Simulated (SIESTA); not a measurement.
## ScF3 under changes of volume

One of the cells (16.150 Å³/atom); the others are scaled copies at fixed shape and fractional positions:

```xyz
4
Lattice="4.0125 0.0000 0.0000 0.0000 4.0125 0.0000 0.0000 0.0000 4.0125" Properties=species:S:1:pos:R:3 pbc="T T T"
Sc    0.0000    0.0000    0.0000
F     0.0000    0.0000    2.0062
F     0.0000    2.0062    0.0000
F     2.0062    0.0000    0.0000
```

* Program: SIESTA 5.4.2
* Functional: PBE
* Potentials or basis: PseudoDojo 0.4 standard (PBE files)
* Basis: DZ (energy shift 0.01 Ry)
* Grid cutoff: 800 Ry
* Energy shift: 0.01 Ry
* k mesh: 7 × 7 × 7
* Occupations: fermi-dirac, width 0.05 eV
* Spin: no spin polarisation

```csv
volume (Å³/atom),energy over the lowest point (meV/atom),pressure (GPa),gap on the mesh (eV)
15.181,5.92,4.2,6.17
15.504,0.23,1.5,6.05
15.827,0.00,-1.2,5.94
16.150,4.94,-3.7,5.83
16.473,14.57,-5.8,5.72
16.796,27.92,-7.4,5.61
17.119,?,?,?
```

Question: What does the run at 17.119 Å³/atom give?

Answer: Energy over the lowest point 44.53 meV/atom; pressure -9.0 GPa; gap on the mesh 5.50 eV.

Worked out: A Birch-Murnaghan fit of order 3 (a polynomial in V^(-2/3)) to the other rows has its minimum at 15.67 Å³/atom with B0 = V·E''(V) = 129 GPa and B' = 4.6. It gives 45.01 meV/atom at 17.119 Å³/atom, against the run's 44.53, and -dE/dV = -9.3 GPa, against -9.0. A straight line through the other rows of the gap, of slope -5.51 eV per unit of ln V, extrapolates to 5.51 eV, against the run's 5.50.

Energies are extrapolated to zero smearing.

Caveats: the basis has no polarisation orbitals; semicore shells carry a single zeta, which can move pressures by several GPa and volumes by a few percent; an odd mesh through Γ misses points on the zone boundary, where band edges often lie; the basis of atomic orbitals isn't converged, which shifts pressures, moduli and gaps.

Timing: 7 timed runs behind this (PBE single point; inputs of 4 atoms) took 15 to 16 s of wall time each (median 16 s), on one thread of Arm Neoverse V1. Launch command of the longest: `siesta ScF3.fdf > ScF3.out 2>&1`. The hosts were shared with other jobs, which can slow a run.
